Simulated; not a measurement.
The system is ScAs.

```
CELL_PARAMETERS angstrom
0.00000 2.73200 2.73200
2.73200 0.00000 2.73200
2.73200 2.73200 0.00000
ATOMIC_POSITIONS crystal
As 0.50000 0.50000 0.50000
Sc 0.00000 0.00000 0.00000
```

- Program: an electronic-structure code
- Task: relaxation of cell and atoms
- Functional: HSEsol
- Potentials or basis: built-in PAW
- Cutoff: 420 eV (not typed: the program's choice for these potentials)
- k mesh: 4 × 4 × 4
- Occupations: fermi-dirac, width 0.05 eV
- Spin: no spin polarisation

At the start: volume 20.39 Å³/atom.

**Question.** How do energy, volume and symmetry change on relaxing?

**Answer.** It ends after 5 steps and the volume is 19.89 Å³/atom (-2.4 %); space group Fm-3m (No. 225, to 0.05 Å).

Step by step:
```
step  energy change (eV)  largest force (eV/Å)  volume (Å³)
   1              0.0000                0.0000        40.78
   2             -0.0022                0.0000        38.95
   3             -0.0076                0.0000        39.82
   4             -0.0077                0.0000        39.79
   5             -0.0074                0.0000        39.79
```

Final structure:
```yaml
crystal:
  lattice:
    - [0.00000, 2.70958, 2.70958]
    - [2.70958, 0.00000, 2.70958]
    - [2.70958, 2.70958, 0.00000]
  atoms:
    - { symbol: As, position: [0.50000, 0.50000, 0.50000] }
    - { symbol: Sc, position: [0.00000, 0.00000, 0.00000] }
```

Caveat: the k mesh is coarse (spacing up to 0.50 Å⁻¹), so the values aren't converged, least of all with exact exchange; the plane-wave basis is chosen anew once the cell has moved, so the energies of steps on either side of that aren't comparable; the PAW data sets come from PBE, with cores solved anew for the run's functional, which leaves a small shift of forces and pressure.

Cost: the HSEsol cell relaxation behind this (2 atoms in its input) took 84 s of wall time on one NVIDIA H100 GPU, with 2 threads of AMD EPYC 7R13 (Zen 3). The host was shared with other jobs. The program was a development build.
